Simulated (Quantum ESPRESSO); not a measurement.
**HgS under changes of volume**

One of the cells (25.047 Å³/atom); the others are scaled copies at fixed shape and fractional positions:

```
Hg S
1.0
     0.00000    2.92585    2.92585
     2.92585    0.00000    2.92585
     2.92585    2.92585    0.00000
Hg S
1 1
Direct
  0.00000 0.00000 0.00000
  0.75000 0.75000 0.75000
```

Measurements of this composition are mostly on another form, of space group No. 152.

| Item | Value |
| --- | --- |
| Program | Quantum ESPRESSO 7.5 |
| Functional | RGE2 |
| Potentials or basis | PseudoDojo 0.4.1 SR PBE standard |
| Cutoff | 898 eV |
| Density cutoff | 3592 eV |
| k mesh | 8 × 8 × 8 |
| Occupations | fermi-dirac, width 0.05 eV |
| Spin | no spin polarisation |

| volume (Å³/atom) | energy over the lowest point (meV/atom) | pressure (GPa) |
| --- | --- | --- |
| 23.544 | 44.67 | 6.7 |
| 24.045 | 26.57 | 4.9 |
| 24.546 | ? | ? |
| 25.047 | 5.14 | 2.0 |
| 25.548 | 0.77 | 0.8 |
| 26.049 | 0.00 | -0.3 |
| 26.550 | 2.45 | -1.3 |

Q: What does the run at 24.546 Å³/atom give?

A: Energy over the lowest point 13.58 meV/atom; pressure 3.4 GPa.

Worked out: A Birch-Murnaghan fit of order 3 (a polynomial in V^(-2/3)) to the other rows has its minimum at 25.91 Å³/atom with B0 = V·E''(V) = 55 GPa and B' = 5.0. It gives 13.58 meV/atom at 24.546 Å³/atom, against the run's 13.58, and -dE/dV = 3.4 GPa, against 3.4.

Energies are extrapolated to zero smearing.

Caveats: the potentials were made for another functional, which shifts forces and pressure.

Timing: 7 timed runs behind this (RGE2 single point; inputs of 2 atoms) took 21 to 35 s of wall time each (median 32 s), on one thread of AMD EPYC 7R32 (Zen 2). Launch command: `OMP_NUM_THREADS=1 pw.x -in pw.in > pw.out`. The hosts were shared with other jobs.
